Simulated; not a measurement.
A run of the program is set up as follows.

The input input.yaml:

```yaml
crystal:
  lattice:
    - [4.0473293151, 0.0, 0.0]
    - [-2.0236646576, 3.5050900044, 0.0]
    - [0.0, 0.0, 18.05206491]
  atoms:
    - { symbol: In, position: [0.3333333333, 0.6666666667, 0.07739049] }
    - { symbol: In, position: [0.3333333333, 0.6666666667, 0.92260951] }
    - { symbol: In, position: [0.0, 0.0, 0.42260632] }
    - { symbol: In, position: [0.0, 0.0, 0.57739368] }
    - { symbol: Se, position: [0.3333333333, 0.6666666667, 0.35298428] }
    - { symbol: Se, position: [0.3333333333, 0.6666666667, 0.64701572] }
    - { symbol: Se, position: [0.6666666667, 0.3333333333, 0.14699993] }
    - { symbol: Se, position: [0.6666666667, 0.3333333333, 0.85300007] }
hamiltonian:
  xc: blyp
  pseudopotentials: { kind: paw }
kpoints:
  mp_grid: { grid: [8, 8, 2] }
scf:
  occupations: { method: fermi_dirac, width: 0.05 }
output:
  forces: true
  stress: true
  eigenvalues: true
relax:
  f_tol: 0.01
  max_steps: 40
  cell: { stress_tol: 0.05 }
```

Potentials or basis: built-in PAW.

Launch:

```bash
$ dft run input.yaml --threads 4 --pin off --max-ram 11264MiB --backend cpu --events-out ev --progress --plain --runs-dir out
```

Task: Estimate the relaxed volume.

Result: 43.69 Å³/atom.

Task: Predict the space group after relaxing (to 0.05 Å).

Result: P-6m2 (No. 187).

Forces in eV/Å, atoms in the order of the input:
```
In   0.000  0.000  0.005
In   0.000  0.000 -0.005
In   0.000  0.000 -0.005
In   0.000  0.000  0.005
Se   0.000  0.000  0.003
Se   0.000  0.000 -0.003
Se   0.000  0.000 -0.003
Se   0.000  0.000  0.003
```

Caveat: the volume moved by over 15 %; the plane-wave basis is chosen anew once the cell has moved, so the energies of steps on either side of that aren't comparable; spin-orbit coupling is left out, which moves the levels of the heavy elements; this functional lacks dispersion, which binds the layers, so the pressure and a relaxed spacing across them are unreliable, and here the layers came unbound; the PAW data sets come from PBE, with cores solved anew for the run's functional, which leaves a small shift of forces and pressure.

Time and hardware: a run of the BLYP cell relaxation behind this (8 atoms in its input) took 5.1 min (wall time) on 4 threads of Arm Neoverse N1, with a peak memory of 1.1 GiB. The host was shared, and the program was a development build.
